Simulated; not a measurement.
The system is BaFeO3.

```
CELL_PARAMETERS angstrom
4.02000 0.00000 0.00000
0.00000 4.02000 0.00000
0.00000 0.00000 4.02000
ATOMIC_POSITIONS crystal
Ba 0.00000 0.00000 0.00000
Fe 0.50000 0.50000 0.50000
O 0.50000 0.00000 0.50000
O 0.00000 0.50000 0.50000
O 0.50000 0.50000 0.00000
```

Base run:

| Quantity | Value |
| --- | --- |
| Program | unnamed code |
| Functional | PBEsol |
| Potentials or basis | built-in PAW |
| Cutoff | 420 eV (not typed: the program's choice for these potentials) |
| k mesh | 6 × 6 × 6 |
| Occupations | fermi-dirac, width 0.05 eV |
| Spin | collinear spin, ferromagnetic start |
| Starting moments | [0.0, 4.5, 0.0, 0.0, 0.0] μB |
| Fixed moment | 4.5 μB |

Its results: pressure -9.0 GPa; site moments Ba +0.01; Fe +3.24; O +0.30 μB.

The run is repeated on the same cell with these changes: fixed moment from 4.5 μB to 1.5 μB; moments at the start from [0.0, 4.5, 0.0, 0.0, 0.0] to [0.0, 1.5, 0.0, 0.0, 0.0]. What comes out?

Pressure -17.0 GPa; site moments Ba -0.00; Fe +1.40; O -0.01 μB.

Caveats: the total moment is fixed, so each spin has its own Fermi level; a cell with one magnetic atom can't hold antiferromagnetic order, which such compounds often take; the PAW data sets come from PBE, with cores solved anew for the run's functional, which leaves a small shift of forces and pressure; the thresholds are loose for stress.

Of two timed runs behind this (PBEsol single point; inputs of 5 atoms), the shorter took 1.3 s of wall time and the longer 1.4 s, on 2 threads of AMD EPYC 9R45 (Zen 5). Launch command: `dft run input.yaml --threads 2 --pin off --max-ram 5632MiB --backend cpu --events-out ev --progress --plain --runs-dir out`. The hosts were shared, so the times are rough. The program was a development build.
